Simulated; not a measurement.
## CuCl, one cell by several methods

```
Cu Cl
1.0
     3.91000    0.03910    0.03910
    -1.92114    3.36661    0.01431
     0.06420    0.06420    6.42000
Cu Cl
2 2
Direct
  0.33333 0.66667 0.00000
  0.66667 0.33333 0.50000
  0.33333 0.66667 0.38500
  0.66667 0.33333 0.88500
```

Atom numbers follow the list: Cu1, Cu2, Cl3, Cl4.

The cell is COD entry 9008865, as deposited and not checked against the literature; nothing was relaxed. The listed cell was then made from it by scaling, straining or moving an atom.

All numbers are computed: DFT, PBE, PAW with the program's default frozen-core files, scalar-relativistic; DFT, PBE, all-electron PAW with datasets made for the crystal, scalar-relativistic; DFT, PBE, all-electron LAPW, scalar-relativistic.

For PAW: a Γ-centred 12×12×7 k mesh, Fermi–Dirac smearing of 0.03 eV, cutoff 420 eV, no spin polarisation. The crystal-made all-electron datasets (AE datasets) take a cutoff of 300 eV at this cell. LAPW targets a basis error of 1 meV/atom. The runs share mesh, smearing and spin set-up. Plane-wave (PAW) pressures include the program's estimate of the Pulay term.

Stress and pressure are positive in compression.

The change that made this cell: equal xy, yz and zx engineering shear strains of +2 %.

```
                             quantity     PAW  AE datasets    LAPW
                       pressure (GPa)   -2.40        -2.38   -2.37
                      stress xx (GPa)   -2.25        -2.23   -2.22
                      stress zz (GPa)   -2.69        -2.67   -2.67
                      stress yz (GPa)   -0.24        -0.24   -0.24
                      stress xz (GPa)   -0.24        -0.24   -0.24
                      stress xy (GPa)   -0.46        -0.46   -0.46
               force on Cu1, z (eV/Å)   0.047        0.047   0.047
               force on Cu2, z (eV/Å)   0.044        0.045   0.045
               force on Cl3, z (eV/Å)  -0.042       -0.043  -0.043
               force on Cl4, x (eV/Å)   0.060        0.060   0.060
                        band gap (eV)   0.429        0.429   0.429
field gradient Vzz at Cu2 (10²¹ V/m²)    0.98         0.96       –
field gradient Vzz at Cl4 (10²¹ V/m²)   -1.10        -1.09       –
```

Cost: 3 timed runs behind this (inputs of 4 atoms) needed 54 s to 8.9 min of wall time each, on one thread of Intel Xeon 6975P-C (Granite Rapids). Launch command: `dft run input.yaml --threads 1 --pin off --max-ram 6144MiB --backend cpu --events-out ev --progress --plain --runs-dir out`. The hosts were shared with other jobs. The program was a development build.
